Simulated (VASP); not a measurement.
ZnSe: relaxation of the atoms with PBEsol

ZnSe, a slab with vacuum:

```
CELL_PARAMETERS angstrom
5.66760 0.00000 0.00000
0.00000 4.00760 0.00000
0.00000 0.00000 18.00380
ATOMIC_POSITIONS crystal
Zn 0.50000 0.50000 0.44435
Zn 0.00000 0.00000 0.55565
Se 0.75000 0.00000 0.44435
Se 0.25000 0.50000 0.55565
```

```yaml
Program: VASP 6.6.1
Task: relaxation of the atoms
Functional: PBEsol
Potentials_or_basis: VASP PAW PBE potentials, release 64 (Zn, Se)
Cutoff: 520 eV
k_mesh: 4 × 6 × 1
Occupations: gaussian, width 0.05 eV
Spin: no spin polarisation
Dipole_correction: yes
Further_INCAR_settings: ALGO = Fast; EDIFF = 1e-06; IBRION = 2; EDIFFG = -0.015; NSW = 100
```

* Energy gained by relaxing: 252.6 meV/atom
* Ionic steps: 16
* Largest force after relaxing: 0.013 eV/Å
* Band gap on the k mesh: 2.45 eV, direct

Forces in eV/Å, atoms in the order of the input:
```
Zn  -0.003  0.000  0.013
Zn  -0.003  0.000 -0.013
Se   0.003  0.000 -0.006
Se   0.003  0.000  0.006
```

The path:
```csv
step,energy change (eV),largest force (eV/Å),pressure (GPa)
1,0.0000,1.2887,-0.92
2,-0.1938,1.1178,-0.72
3,-0.5314,1.0227,-0.14
4,-0.5791,1.2193,0.09
5,-0.7798,0.8960,-0.03
6,-0.9668,0.3513,-0.18
7,-0.9916,0.2130,-0.29
8,-1.0020,0.1871,-0.46
9,-1.0024,0.1682,-0.42
10,-1.0071,0.0877,-0.37
11,-1.0074,0.0819,-0.34
12,-1.0091,0.0450,-0.28
13,-1.0093,0.0364,-0.25
14,-1.0093,0.0350,-0.24
15,-1.0096,0.0274,-0.25
16,-1.0104,0.0131,-0.24
```

Final structure:
```yaml
crystal:
  lattice:
    - [5.66760, 0.00000, 0.00000]
    - [0.00000, 4.00760, 0.00000]
    - [0.00000, 0.00000, 18.00380]
  atoms:
    - { symbol: Zn, position: [0.53762, 0.50000, 0.48283] }
    - { symbol: Zn, position: [0.03762, 0.00000, 0.51717] }
    - { symbol: Se, position: [0.71238, 0.00000, 0.43475] }
    - { symbol: Se, position: [0.21238, 0.50000, 0.56525] }
```

Levels at points of the mesh, in eV from the valence-band top:
| k point | band 14 | band 15 | band 16 | band 17 | band 18 | band 19 | band 20 | band 21 | band 22 |
| --- | --- | --- | --- | --- | --- | --- | --- | --- | --- |
| (0.00, 0.00, 0.00) | -2.58 | -1.46 | -1.32 | -0.85 | 0.00 | 2.45 | 3.14 | 3.71 | 5.58 |
| (0.50, 0.00, 0.00) | -3.53 | -0.76 | -0.76 | -0.49 | -0.49 | 3.20 | 3.20 | 4.79 | 4.79 |
| (0.00, 0.50, 0.00) | -4.07 | -1.86 | -1.86 | -0.96 | -0.96 | 3.39 | 3.39 | 4.38 | 4.38 |
| (0.50, 0.50, 0.00) | -4.29 | -1.55 | -1.55 | -1.37 | -1.37 | 4.02 | 4.02 | 4.76 | 4.76 |

It took 7.1 min on 8 MPI ranks on Intel(R) Xeon(R) Platinum 8259CL CPU @ 2.50GHz (Skylake/Cascade Lake), with other jobs on the host, peak memory 0.56 GiB a rank.

Caveat: the PAW data sets were made with another functional, which shifts forces and pressure a little.
